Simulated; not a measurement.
Geometry optimisation: input, command and trajectory.

```yaml
crystal:
  lattice:
    - [0.0, 7.0384526018, 7.0384526018]
    - [7.0384526018, 0.0, 7.0384526018]
    - [7.0384526018, 7.0384526018, 0.0]
  atoms:
    - { symbol: Sr, position: [0.0, 0.5, 0.5] }
    - { symbol: Sr, position: [0.0, 0.5, 0.0] }
    - { symbol: Sr, position: [0.0, 0.0, 0.5] }
    - { symbol: Sr, position: [0.0, 0.0, 0.0] }
    - { symbol: Sr, position: [0.5, 0.5, 0.5] }
    - { symbol: Sr, position: [0.5, 0.5, 0.0] }
    - { symbol: Sr, position: [0.5, 0.0, 0.5] }
    - { symbol: Sr, position: [0.5, 0.0, 0.0] }
    - { symbol: Cl, position: [0.125, 0.125, 0.125] }
    - { symbol: Cl, position: [0.125, 0.125, 0.625] }
    - { symbol: Cl, position: [0.125, 0.625, 0.125] }
    - { symbol: Cl, position: [0.125, 0.625, 0.625] }
    - { symbol: Cl, position: [0.625, 0.125, 0.125] }
    - { symbol: Cl, position: [0.625, 0.125, 0.625] }
    - { symbol: Cl, position: [0.625, 0.625, 0.125] }
    - { symbol: Cl, position: [0.625, 0.625, 0.625] }
    - { symbol: Cl, position: [0.375, 0.375, 0.375] }
    - { symbol: Cl, position: [0.375, 0.375, 0.875] }
    - { symbol: Cl, position: [0.375, 0.875, 0.375] }
    - { symbol: Cl, position: [0.375, 0.875, 0.875] }
    - { symbol: Cl, position: [0.875, 0.375, 0.375] }
    - { symbol: Cl, position: [0.875, 0.375, 0.875] }
    - { symbol: Cl, position: [0.875, 0.875, 0.375] }
    - { symbol: Cl, position: [0.875, 0.875, 0.875] }
    - { symbol: Cu, position: [0.2419196807, 0.2617407272, 0.245785097] }
total_charge: 1
basis:
  ecutwfc: 420
  xc_grid: 2
kpoints:
  mp_grid: { grid: [2, 2, 2], shift: [0.0, 0.0, 0.0] }
hamiltonian:
  xc: pbe
scf:
  occupations: { method: gaussian, width: 0.02 }
output:
  forces: true
  stress: false
  eigenvalues: true
  write_density: true
  write_potential: true
  elf: true
  volumetric_format: npy
relax:
  adjacent_minimum: "off"
  f_tol: 0.02
  max_steps: 60
```

```bash
dft run input.yaml --threads 4 --pin off --max-ram 8192MiB --backend cpu --events-out ev --progress --plain --runs-dir out
```

Computed with DFT PBE, scalar-relativistic, plane waves, PAW.

The cell holds a point defect: Cu interstitial, charge +1.

Of 15 frames 8 are shown, positions in Å and forces in eV/Å; the SCF threshold varies from step to step.

```xyz
25
Lattice="0.0000 7.0385 7.0385 7.0385 0.0000 7.0385 7.0385 7.0385 0.0000" Properties=species:S:1:pos:R:3:forces:R:3 pbc="T T T" step=1 free_energy_over_end_meV_per_atom=38.93
Sr    7.0385    3.5192    3.5192    0.6087    0.0335   -0.0100
Sr    3.5192    0.0000    3.5192   -0.0213   -0.6381   -0.0103
Sr    3.5192    3.5192    0.0000   -0.0189    0.0309   -0.5453
Sr    0.0000    0.0000    0.0000    0.0235   -0.0377    0.0126
Sr    7.0385    7.0385    7.0385    0.0221   -0.0368    0.0096
Sr    3.5192    3.5192    7.0385   -0.0200    0.0326    0.5860
Sr    3.5192    7.0385    3.5192   -0.0177    0.5008   -0.0086
Sr    0.0000    3.5192    3.5192   -0.5250    0.0300   -0.0089
Cl    1.7596    1.7596    1.7596    0.3425    0.3208    0.3380
Cl    5.2788    5.2788    1.7596   -0.3054   -0.3265    0.3169
Cl    5.2788    1.7596    5.2788   -0.3786    0.3729   -0.3833
Cl    8.7981    5.2788    5.2788   -0.0580    0.0614    0.0506
Cl    1.7596    5.2788    5.2788    0.3048   -0.3100   -0.2935
Cl    5.2788    8.7981    5.2788    0.0624   -0.0589    0.0653
Cl    5.2788    5.2788    8.7981    0.0508    0.0644   -0.0582
Cl    8.7981    8.7981    8.7981   -0.0647   -0.0509   -0.0618
Cl    5.2788    5.2788    5.2788   -0.3208   -0.3430   -0.3249
Cl    8.7981    8.7981    5.2788    0.3597    0.3371   -0.3465
Cl    8.7981    5.2788    8.7981    0.2902   -0.2951    0.2863
Cl   12.3173    8.7981    8.7981    0.0595   -0.0562   -0.0680
Cl    5.2788    8.7981    8.7981   -0.3605    0.3551    0.3739
Cl    8.7981   12.3173    8.7981   -0.0553    0.0586   -0.0528
Cl    8.7981    8.7981   12.3173   -0.0678   -0.0534    0.0593
Cl   12.3173   12.3173   12.3173    0.0533    0.0675    0.0558
Cu    3.5722    3.4327    3.5450    0.0365   -0.0591    0.0178
25
Lattice="0.0000 7.0385 7.0385 7.0385 0.0000 7.0385 7.0385 7.0385 0.0000" Properties=species:S:1:pos:R:3:forces:R:3 pbc="T T T" step=3 free_energy_over_end_meV_per_atom=20.65
Sr    7.1340    3.5237    3.5179   -0.0681    0.0011   -0.0003
Sr    3.5166   -0.1007    3.5179   -0.0007    0.0632   -0.0003
Sr    3.5164    3.5240   -0.0851   -0.0005    0.0006    0.0781
Sr    0.0021   -0.0032    0.0015    0.0063   -0.0102    0.0032
Sr    7.0399    7.0358    7.0387    0.0062   -0.0104    0.0029
Sr    3.5165    3.5238    7.1302   -0.0005    0.0009   -0.0718
Sr    3.5161    7.1164    3.5177   -0.0001   -0.0847   -0.0001
Sr   -0.0818    3.5242    3.5178    0.0812    0.0004   -0.0002
Cl    1.8324    1.8270    1.8312    0.0262    0.0299    0.0266
Cl    5.2144    5.2093    1.8267   -0.0188   -0.0151    0.0162
Cl    5.2031    1.8336    5.2017   -0.0551    0.0564   -0.0542
Cl    8.7778    5.2994    5.2977   -0.0168    0.0186    0.0127
Cl    1.8239    5.2132    5.2172    0.0080   -0.0073   -0.0108
Cl    5.2997    8.7779    5.3001    0.0181   -0.0165    0.0193
Cl    5.2978    5.2998    8.7775    0.0122    0.0196   -0.0164
Cl    8.7768    8.7792    8.7770   -0.0193   -0.0118   -0.0179
Cl    5.2110    5.2056    5.2101   -0.0262   -0.0234   -0.0253
Cl    8.8739    8.8680    5.2066    0.0347    0.0381   -0.0363
Cl    8.8588    5.2170    8.8579    0.0020   -0.0011    0.0031
Cl   12.3379    8.7782    8.7765    0.0165   -0.0147   -0.0201
Cl    5.2052    8.8704    8.8755   -0.0464    0.0474    0.0443
Cl    8.7785   12.3372    8.7790   -0.0158    0.0176   -0.0144
Cl    8.7765    8.7787   12.3381   -0.0201   -0.0130    0.0164
Cl   12.3368   12.3386   12.3374    0.0131    0.0204    0.0146
Cu    3.5769    3.4244    3.5472    0.0638   -0.1058    0.0308
25
Lattice="0.0000 7.0385 7.0385 7.0385 0.0000 7.0385 7.0385 7.0385 0.0000" Properties=species:S:1:pos:R:3:forces:R:3 pbc="T T T" step=5 free_energy_over_end_meV_per_atom=17.73
Sr    7.1213    3.5407    3.5135    0.0627    0.0257   -0.0061
Sr    3.5077   -0.0994    3.5137   -0.0195   -0.1114   -0.0094
Sr    3.5079    3.5399   -0.0483   -0.0046    0.0111   -0.0515
Sr    0.0032   -0.0046    0.0033    0.0195   -0.0325    0.0182
Sr    7.0397    7.0349    7.0371    0.0082   -0.0267   -0.0051
Sr    3.5074    3.5406    7.1084   -0.0095    0.0200    0.0535
Sr    3.5084    7.0674    3.5142    0.0015    0.0417    0.0009
Sr   -0.0394    3.5396    3.5140   -0.0499    0.0068   -0.0009
Cl    1.8471    1.8440    1.8461   -0.0305   -0.0136   -0.0288
Cl    5.2105    5.2091    1.8282    0.0446    0.0586   -0.0551
Cl    5.1640    1.8730    5.1624    0.0151   -0.0032    0.0237
Cl    8.7618    5.3203    5.3047    0.0206   -0.0140   -0.0291
Cl    1.8146    5.2239    5.2232   -0.0624    0.0643    0.0528
Cl    5.3126    8.7712    5.3166   -0.0170    0.0251   -0.0112
Cl    5.3025    5.3220    8.7629   -0.0298   -0.0088    0.0211
Cl    8.7569    8.7783    8.7597    0.0087    0.0316    0.0144
Cl    5.1969    5.1934    5.1967    0.0353    0.0494    0.0390
Cl    8.8992    8.8946    5.1812   -0.0176    0.0013    0.0079
Cl    8.8428    5.2350    8.8436   -0.0595    0.0617   -0.0568
Cl   12.3481    8.7746    8.7572   -0.0218    0.0288    0.0043
Cl    5.1723    8.9039    8.9086   -0.0064    0.0132   -0.0090
Cl    8.7645   12.3564    8.7681    0.0247   -0.0194    0.0275
Cl    8.7563    8.7772   12.3502    0.0036    0.0311   -0.0209
Cl   12.3419   12.3608   12.3466   -0.0292   -0.0035   -0.0262
Cu    3.6931    3.2046    3.6023    0.1133   -0.2372    0.0466
25
Lattice="0.0000 7.0385 7.0385 7.0385 0.0000 7.0385 7.0385 7.0385 0.0000" Properties=species:S:1:pos:R:3:forces:R:3 pbc="T T T" step=7 free_energy_over_end_meV_per_atom=13.09
Sr    7.1074    3.5685    3.5128    0.0497    0.0206    0.0052
Sr    3.4993   -0.1773    3.5076   -0.0059   -0.2009   -0.0075
Sr    3.5030    3.5661   -0.0345   -0.0036    0.0139   -0.0658
Sr    0.0092   -0.0021    0.0117   -0.0049   -0.0079    0.0069
Sr    7.0381    7.0339    7.0301   -0.0134   -0.0376   -0.0096
Sr    3.5064    3.5695    7.0976    0.0097    0.0178    0.0558
Sr    3.5086    7.0591    3.5131    0.0067    0.0557    0.0016
Sr   -0.0232    3.5648    3.5094   -0.0809    0.0124   -0.0071
Cl    1.8434    1.8434    1.8418   -0.0378   -0.0225   -0.0357
Cl    5.2364    5.2556    1.7969    0.0616    0.0678   -0.0669
Cl    5.1851    1.8733    5.1899    0.1618   -0.1034    0.1597
Cl    8.7573    5.3297    5.3012    0.0250   -0.0065   -0.0247
Cl    1.7831    5.2707    5.2502   -0.0556    0.0523    0.0503
Cl    5.3237    8.7939    5.3266   -0.0053    0.0320   -0.0059
Cl    5.3002    5.3342    8.7590   -0.0264   -0.0062    0.0258
Cl    8.7413    8.8022    8.7453    0.0044    0.0300    0.0040
Cl    5.2148    5.2281    5.2158    0.0588    0.0692    0.0609
Cl    8.9266    8.9166    5.1523    0.0126    0.0213   -0.0144
Cl    8.8151    5.2769    8.8162   -0.0400    0.0384   -0.0381
Cl   12.3450    8.8023    8.7571   -0.0283    0.0414    0.0259
Cl    5.1482    8.9240    8.9229    0.0174   -0.0007   -0.0118
Cl    8.7655   12.3541    8.7713    0.0330   -0.0232    0.0312
Cl    8.7546    8.8047   12.3467    0.0247    0.0395   -0.0273
Cl   12.3363   12.3671   12.3412   -0.0363   -0.0184   -0.0370
Cu    3.7158    2.8424    3.6319   -0.1272   -0.0850   -0.0758
25
Lattice="0.0000 7.0385 7.0385 7.0385 0.0000 7.0385 7.0385 7.0385 0.0000" Properties=species:S:1:pos:R:3:forces:R:3 pbc="T T T" step=9 free_energy_over_end_meV_per_atom=8.12
Sr    7.0828    3.5827    3.5328    0.0021   -0.0007    0.0183
Sr    3.5037   -0.3494    3.5012    0.0002    0.0398    0.0022
Sr    3.5008    3.5825   -0.0343   -0.0140   -0.0002    0.0033
Sr    0.0006    0.0336    0.0021    0.0086    0.0238    0.0029
Sr    7.0328    7.0066    7.0360    0.0065   -0.0168    0.0060
Sr    3.5335    3.5833    7.0822    0.0202   -0.0008    0.0011
Sr    3.5171    7.0934    3.5173   -0.0025   -0.0027   -0.0024
Sr   -0.0327    3.5824    3.5005    0.0022    0.0009   -0.0151
Cl    1.7507    1.7951    1.7471   -0.0599   -0.0439   -0.0576
Cl    5.2838    5.3398    1.7484   -0.0036   -0.0096    0.0072
Cl    5.3187    1.8195    5.3135    0.0162   -0.0209    0.0191
Cl    8.7569    5.3408    5.3100   -0.0283    0.0170    0.0315
Cl    1.7478    5.3416    5.2840    0.0047   -0.0051   -0.0007
Cl    5.3784    8.8241    5.3755    0.0431   -0.0074    0.0416
Cl    5.3101    5.3367    8.7572    0.0323    0.0162   -0.0283
Cl    8.7014    8.8208    8.6992   -0.0372   -0.0124   -0.0388
Cl    5.2570    5.2958    5.2581   -0.0270   -0.0272   -0.0297
Cl    9.0113    8.9800    5.0779    0.0205   -0.0025   -0.0228
Cl    8.8063    5.2985    8.8072    0.0267   -0.0245    0.0234
Cl   12.2907    8.8636    8.8278   -0.0308    0.0197    0.0355
Cl    5.0838    8.9717    9.0029   -0.0565    0.0205    0.0610
Cl    8.7799   12.3067    8.7798   -0.0015   -0.0281   -0.0019
Cl    8.8292    8.8648   12.2897    0.0376    0.0212   -0.0323
Cl   12.3193   12.3202   12.3193    0.0012   -0.0242    0.0007
Cu    3.5770    2.5670    3.5786    0.0392    0.0679   -0.0243
25
Lattice="0.0000 7.0385 7.0385 7.0385 0.0000 7.0385 7.0385 7.0385 0.0000" Properties=species:S:1:pos:R:3:forces:R:3 pbc="T T T" step=11 free_energy_over_end_meV_per_atom=5.55
Sr    7.1296    3.5633    3.5268   -0.0157    0.0055    0.0015
Sr    3.4841   -0.2385    3.4832   -0.0111    0.0315   -0.0059
Sr    3.4942    3.5639   -0.0520   -0.0068    0.0082    0.0194
Sr   -0.0008   -0.0121   -0.0016    0.0055    0.0036    0.0030
Sr    7.0330    6.9319    7.0345    0.0079   -0.0191    0.0013
Sr    3.5277    3.5628    7.1280   -0.0013    0.0043   -0.0189
Sr    3.5061    7.0680    3.5048   -0.0041   -0.0242   -0.0020
Sr   -0.0518    3.5632    3.4935    0.0238    0.0071   -0.0041
Cl    1.6573    1.7245    1.6557    0.0014   -0.0074    0.0025
Cl    5.3086    5.3643    1.7122   -0.0006    0.0024   -0.0051
Cl    5.4003    1.7776    5.3975   -0.0319    0.0080   -0.0286
Cl    8.7374    5.3847    5.3098    0.0000    0.0033   -0.0032
Cl    1.7133    5.3637    5.3074   -0.0064    0.0036    0.0004
Cl    5.4530    8.7695    5.4522   -0.0041    0.0012   -0.0038
Cl    5.3096    5.3837    8.7372   -0.0022    0.0036    0.0001
Cl    8.6227    8.7703    8.6215    0.0113    0.0044    0.0126
Cl    5.1749    5.1802    5.1741   -0.0155   -0.0348   -0.0157
Cl    9.0793    9.0601    5.0124    0.0602    0.0071   -0.0527
Cl    8.8430    5.2238    8.8427   -0.0120    0.0115   -0.0119
Cl   12.1996    8.9024    8.9175    0.0013    0.0018   -0.0023
Cl    5.0133    9.0613    9.0784   -0.0330   -0.0052    0.0340
Cl    8.8175   12.2645    8.8163   -0.0076   -0.0067   -0.0076
Cl    8.9193    8.9028   12.1987   -0.0021    0.0019    0.0003
Cl   12.2630   12.2833   12.2624   -0.0004   -0.0059   -0.0008
Cu    3.7071    2.7826    3.7010    0.0436   -0.0049    0.0878
25
Lattice="0.0000 7.0385 7.0385 7.0385 0.0000 7.0385 7.0385 7.0385 0.0000" Properties=species:S:1:pos:R:3:forces:R:3 pbc="T T T" step=13 free_energy_over_end_meV_per_atom=1.94
Sr    7.1817    3.5389    3.4913   -0.0278    0.0052    0.0143
Sr    3.4635   -0.1208    3.4614    0.0075   -0.0041    0.0171
Sr    3.4954    3.5545   -0.0571   -0.0057    0.0229    0.0493
Sr    0.0046   -0.0394   -0.0005    0.0103    0.0242    0.0095
Sr    7.0387    6.9222    7.0389    0.0649   -0.0097    0.0533
Sr    3.4929    3.5390    7.1815    0.0102    0.0017   -0.0321
Sr    3.4811    7.0490    3.4788   -0.0128   -0.0254   -0.0127
Sr   -0.0564    3.5546    3.4928    0.0535    0.0193   -0.0021
Cl    1.6564    1.7015    1.6556   -0.0327   -0.0065   -0.0321
Cl    5.3041    5.3748    1.6781    0.0158    0.0341   -0.0228
Cl    5.4257    1.7291    5.4204    0.0410   -0.0911    0.0503
Cl    8.7135    5.4092    5.2792   -0.0583    0.0027    0.0221
Cl    1.6821    5.3700    5.3002   -0.0265    0.0407    0.0194
Cl    5.4476    8.7055    5.4475   -0.0040   -0.0295   -0.0032
Cl    5.2799    5.4107    8.7126    0.0231    0.0013   -0.0588
Cl    8.6228    8.7429    8.6229    0.0067   -0.0049    0.0073
Cl    5.0529    5.0000    5.0514   -0.0876   -0.0714   -0.0859
Cl    9.1223    9.1107    4.9947    0.0489   -0.0386   -0.0464
Cl    8.8349    5.1945    8.8330   -0.0563    0.0722   -0.0558
Cl   12.1913    8.9041    8.9290   -0.0117    0.0048    0.0218
Cl    4.9912    9.1160    9.1271   -0.0426   -0.0423    0.0326
Cl    8.8222   12.2740    8.8200   -0.0069   -0.0206   -0.0055
Cl    8.9309    8.9021   12.1906    0.0221    0.0060   -0.0120
Cl   12.2209   12.2719   12.2185   -0.0006   -0.0431    0.0004
Cu    3.9411    2.9869    3.9463    0.0696    0.1522    0.0721
25
Lattice="0.0000 7.0385 7.0385 7.0385 0.0000 7.0385 7.0385 7.0385 0.0000" Properties=species:S:1:pos:R:3:forces:R:3 pbc="T T T" step=15 free_energy_over_end_meV_per_atom=0.00
Sr    7.1785    3.5357    3.4966   -0.0081    0.0030   -0.0006
Sr    3.4889   -0.1358    3.4881    0.0027    0.0080    0.0021
Sr    3.4849    3.5561   -0.0333    0.0032   -0.0048   -0.0010
Sr    0.0255   -0.0348    0.0236   -0.0025    0.0045   -0.0017
Sr    7.0840    6.9714    7.0832    0.0051    0.0038    0.0041
Sr    3.4976    3.5355    7.1772   -0.0002    0.0033   -0.0077
Sr    3.4761    7.0610    3.4749    0.0065    0.0052    0.0060
Sr   -0.0324    3.5559    3.4837   -0.0006   -0.0052    0.0033
Cl    1.6459    1.7240    1.6453   -0.0009    0.0068   -0.0017
Cl    5.3047    5.3881    1.6501   -0.0030    0.0008   -0.0043
Cl    5.4278    1.6369    5.4270   -0.0054   -0.0041   -0.0062
Cl    8.6596    5.4197    5.2881   -0.0057    0.0008   -0.0008
Cl    1.6516    5.3870    5.3034   -0.0044    0.0021   -0.0028
Cl    5.4495    8.6430    5.4484   -0.0092    0.0046   -0.0090
Cl    5.2889    5.4199    8.6586   -0.0007    0.0006   -0.0059
Cl    8.6461    8.7740    8.6452    0.0015    0.0050    0.0014
Cl    4.9785    4.9341    4.9769    0.0025    0.0014    0.0036
Cl    9.1556    9.1063    4.9684   -0.0068   -0.0108    0.0081
Cl    8.8225    5.2416    8.8214    0.0010    0.0014    0.0013
Cl   12.1865    8.9219    8.9451    0.0012    0.0003    0.0045
Cl    4.9691    9.1070    9.1545    0.0087   -0.0120   -0.0060
Cl    8.8343   12.2718    8.8330   -0.0009   -0.0005   -0.0006
Cl    8.9463    8.9216   12.1856    0.0040    0.0002    0.0014
Cl   12.1935   12.1906   12.1922    0.0001   -0.0095    0.0004
Cu    3.9777    3.0689    3.9767    0.0120   -0.0050    0.0122
```

The run took 3.4 min on 4 threads of Arm Neoverse V2 (shared host), peak memory 2.3 GiB.